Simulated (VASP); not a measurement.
# Bi2Pd (Froodite): relaxation of cell and atoms with PBEsol+D4

Bi2Pd (Froodite):

```xyz
6
Lattice="6.3700 -2.1250 0.0000 6.3700 2.1250 0.0000 -1.2339 0.0000 5.5290" Properties=species:S:1:pos:R:3 pbc="T T T"
Bi    5.1501    0.0000    1.1279
Bi    6.3561    0.0000    4.4011
Bi    9.9148    0.0000    3.7542
Bi    1.5914    0.0000    1.7748
Pd    9.6387    0.0000    0.9952
Pd    1.8675    0.0000    4.5338
```

```json
{
  "Program": "VASP 6.6.1",
  "Task": "relaxation of cell and atoms",
  "Functional": "PBEsol",
  "Dispersion": "D4",
  "Potentials or basis": "VASP PAW PBE potentials, release 64 (Bi_d, Pd)",
  "Cutoff": "600 eV",
  "k mesh": "5 × 5 × 4",
  "Occupations": "fermi-dirac, width 0.05 eV",
  "Spin": "no spin polarisation",
  "Further INCAR settings": "ALGO = Normal; EDIFF = 1e-06; IBRION = 2; EDIFFG = -0.01; NSW = 60; ISIF = 3"
}
```

```yaml
Relaxed_volume: 24.10 Å³/atom
Relaxed_cell: a = 6.614 Å, b = 6.614 Å, c = 5.614 Å, α = 101.75°, β = 101.75°, γ = 37.07°
Space_group_after_relaxing_to_0.05_Å: C2/m (No. 12)
Energy_gained_by_relaxing: 14.5 meV/atom
Ionic_steps: 21
Pressure_after_relaxing: 0.0 GPa
Largest_force_after_relaxing: 0.008 eV/Å
Band_gap_on_the_k_mesh: none (metal or under the smearing width)
Dispersion_energy_per_atom: -0.320 eV
```

Forces in eV/Å, atoms in the order of the input:
```
Bi   0.002  0.000 -0.001
Bi  -0.002  0.000  0.001
Bi   0.000  0.000  0.005
Bi   0.000  0.000 -0.005
Pd  -0.003  0.000  0.008
Pd   0.003  0.000 -0.008
```

Step by step:
| step | energy change (eV) | largest force (eV/Å) | pressure (GPa) | volume (Å³) |
| --- | --- | --- | --- | --- |
| 1 | 0.0000 | 0.4592 | -2.00 | 149.68 |
| 2 | -0.0305 | 0.4339 | 2.09 | 143.05 |
| 3 | -0.0396 | 0.3696 | 0.67 | 145.14 |
| 4 | -0.0682 | 0.2304 | 0.33 | 144.92 |
| 5 | -0.0751 | 0.1437 | 0.11 | 144.74 |
| 6 | -0.0789 | 0.0782 | -0.22 | 145.09 |
| 7 | -0.0797 | 0.0857 | -0.46 | 145.33 |
| 8 | -0.0818 | 0.0662 | -0.10 | 144.70 |
| 9 | -0.0822 | 0.0631 | 0.10 | 144.37 |
| 10 | -0.0831 | 0.0576 | 0.09 | 144.38 |
| 11 | -0.0847 | 0.0422 | 0.07 | 144.38 |
| 12 | -0.0850 | 0.0347 | 0.05 | 144.39 |
| 13 | -0.0859 | 0.0354 | -0.06 | 144.58 |
| 14 | -0.0865 | 0.0349 | -0.26 | 144.96 |
| 15 | -0.0870 | 0.0168 | -0.08 | 144.71 |
| 16 | -0.0870 | 0.0151 | -0.05 | 144.65 |
| 17 | -0.0870 | 0.0186 | 0.03 | 144.53 |
| 18 | -0.0870 | 0.0163 | 0.01 | 144.62 |
| 19 | -0.0870 | 0.0151 | -0.01 | 144.63 |
| 20 | -0.0871 | 0.0133 | -0.01 | 144.62 |
| 21 | -0.0871 | 0.0080 | 0.01 | 144.58 |

Final structure:
```
Bi Pd
1.0
     6.27052   -2.10257    0.00482
     6.27052    2.10257    0.00482
    -1.21044    0.00000    5.48224
Bi Pd
4 2
Cartesian
  5.1474 0.0000 1.1545
  6.1832 0.0000 4.3374
  9.7541 0.0000 3.7515
  1.5765 0.0000 1.7404
  9.5542 0.0000 0.9336
  1.7765 0.0000 4.5583
```

Levels at points of the mesh, in eV from the Fermi level:
| k point | band 36 | band 37 | band 38 | band 39 | band 40 | band 41 | band 42 | band 43 | band 44 | band 45 |
| --- | --- | --- | --- | --- | --- | --- | --- | --- | --- | --- |
| (0.00, 0.00, 0.00) | -2.27 | -1.92 | -1.20 | -0.25 | 0.18 | 0.19 | 2.36 | 2.46 | 3.00 | 3.35 |
| (0.00, 0.00, 0.50) | -2.19 | -0.71 | -0.10 | 0.23 | 0.78 | 0.86 | 1.37 | 1.45 | 1.46 | 2.67 |

It took 51 min on 1 thread of AMD EPYC 9R45 (Zen 5), with other jobs on the host, peak memory 0.52 GiB.

Caveat: the PAW data sets were made with another functional, which shifts forces and pressure a little; spin-orbit coupling is left out, which moves the levels of the heavy elements; pairwise dispersion overbinds metals, which lowers pressure and volume.
